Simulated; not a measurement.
# A run on TaAs2 that went wrong

Intended: TaAs2, PBE, plane waves and PAW. The input:

```yaml
crystal:
  lattice:
    - [4.683749572, -1.7099525662, 0.0]
    - [4.683749572, 1.7099525662, 0.0]
    - [-3.8745662758, 0.0, 6.7702717248]
  atoms:
    - { symbol: Ta, position: [0.84251006, 0.84251006, 0.80383671] }
    - { symbol: Ta, position: [0.15748994, 0.15748994, 0.19616329] }
    - { symbol: As, position: [0.13975319, 0.13975319, 0.52783753] }
    - { symbol: As, position: [0.86024681, 0.86024681, 0.47216247] }
    - { symbol: As, position: [0.5943456, 0.5943456, 0.89408287] }
    - { symbol: As, position: [0.4056544, 0.4056544, 0.10591713] }
basis:
  ecutwfc: 420
kpoints:
  mp_grid: { grid: [12, 12, 6] }
hamiltonian:
  xc: pbe
scf:
  occupations: { method: gaussian, width: 0.1 }
output:
  forces: true
  stress: true
  eigenvalues: true
magnetization:
  spin_orbit: true
```

Command:

```bash
dft run input.yaml --threads 1 --pin off --max-ram 2560MiB --backend cpu --events-out ev --progress --plain --runs-dir out
```

The program printed:

```text
Error: inconsistent input (magnetization.spin_orbit, magnetization.noncollinear): true requires noncollinear: true — spin–orbit coupling acts on 2-spinor wavefunctions; set both flags
```

Task: Why did this happen?

Result: The fault is spin-orbit coupling without non-collinear spin. The coupling acts on two-component spinors. The cure is the spin-orbit key removed, as no coupling was intended (to keep it, non-collinear spin must be switched on).

The change to the input:

```diff
-magnetization:
-  spin_orbit: true
```

Result of the mended run: a pressure of 2.12 GPa, a largest force of 0.204 eV/Å, no gap.

The mended run took 82 s on 1 thread of Intel(R) Xeon(R) Processor @ 2.70GHz, on a shared host, peak memory 1.1 GiB.